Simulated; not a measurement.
# TlBiS2 (NaFeO2-type structure)

**What was measured.** A measured cell of trigonal TlBiS2 (space group R-3m) at 295 K, from the Crystallography Open Database (2006, doi:10.1107/S1600536806023646), has a, c = 4.104, 21.872 Å and 26.59 Å³/atom.

Computed with an electronic-structure code (plane waves, PAW, 420 eV cutoff): PBE, scalar-relativistic, no spin polarisation, 10×10×10 k-mesh, Gaussian smearing of 0.05 eV; PAW files: the program's generated set soft_2.

```
Tl Bi S
1.0
     2.07842    1.19997    7.44890
    -2.07842    1.19997    7.44890
     0.00000   -2.39995    7.44890
Tl Bi S
1 1 2
Direct
  0.50000 0.50000 0.50000
  0.00000 0.00000 0.00000
  0.26319 0.26319 0.26319
  0.73681 0.73681 0.73681
```

The start was a prototype's sites filled with these elements; the Crystallography Open Database holds the compound in this structure.

The geometry was relaxed with PBE and stays fixed; the gap of the first row includes a band path, the others are on their meshes. A negative pressure means that the level wants a smaller cell.

```tsv
level	k-mesh	gap (eV)	P (GPa)	rough cost (core-min)
PBE	10×10×10	0.50	0.0	–
```

One more run on this cell gave a gap of 0.41 eV, a pressure of -2.7 GPa. Which level was it?
A. PBEsol (10×10×10)
B. r²SCAN (10×10×10, 500 eV)
C. LDA (10×10×10)
D. PBE with spin–orbit coupling (10×10×10)

A.

One more run on this cell gave a gap of 0.37 eV, a pressure of -4.2 GPa. Which level was it?
A. r²SCAN (10×10×10, 500 eV)
B. PBEsol (10×10×10)
C. LDA (10×10×10)
D. PBE with spin–orbit coupling (10×10×10)

C.

The levels offered and not asked for:
| level | k-mesh | gap (eV) | P (GPa) | rough cost (core-min) |
| --- | --- | --- | --- | --- |
| PBE with spin–orbit coupling | 10×10×10 | 0.06 | 0.1 | 5 |
| r²SCAN | 10×10×10, 500 eV | 0.74 | -1.1 | 1.7 |

**Why the levels differ.**

To first order a pressure P at this geometry moves the equilibrium volume by ΔV/V ≈ P/B0, with B0 = 40 GPa from PBE's equation of state: r²SCAN −1.06/40.4 = −2.6 %, about 27.1 Å³/atom; PBEsol −2.69/40.4 = −6.7 %, about 26.0 Å³/atom; LDA −4.21/40.4 = −10.4 %, about 25.0 Å³/atom (from 27.87). These are estimates, not relaxations, and those over 6 % overshoot where the cell shrinks, since it stiffens.

The database's cell has 26.59 Å³/atom; among these estimates r²SCAN comes closest, with PBEsol about as close.

The pressures rise from LDA over PBEsol to PBE. The gradient terms favour an uneven density and so weaken the binding; PBEsol's are smaller than PBE's, and LDA has none.

Spin–orbit coupling narrows the gap on the mesh by 0.45 eV: it mixes and splits the levels near the band edges, and the outer parts move into the gap.

**Against experiment.** PBE gives 4.157, 22.347 Å and 27.87 Å³/atom, +4.8 % in volume (+1.6 % in length) from the database's cell. The axes miss by +1.3 %, +2.2 %. PBE usually overestimates volumes by a few per cent. The static lattice also lacks zero-point motion and thermal expansion, roughly 1.1 to 2.7 % in volume at 295 K by Grüneisen's rule, γ·3k_BT/(B0·V0) with γ of 1 to 2.5, so its own overestimate is larger than the figure. Spin–orbit coupling, left out, also moves the volume of such heavy elements' compounds.

Kohn–Sham gaps of semilocal functionals lie under measured ones, often by a third or more.

Gaps under 0.15 eV aren't resolved from a metal at this smearing.

Pressures are a third of the stress tensor's trace; costs are rough, on shared cores (Arm Neoverse N1).
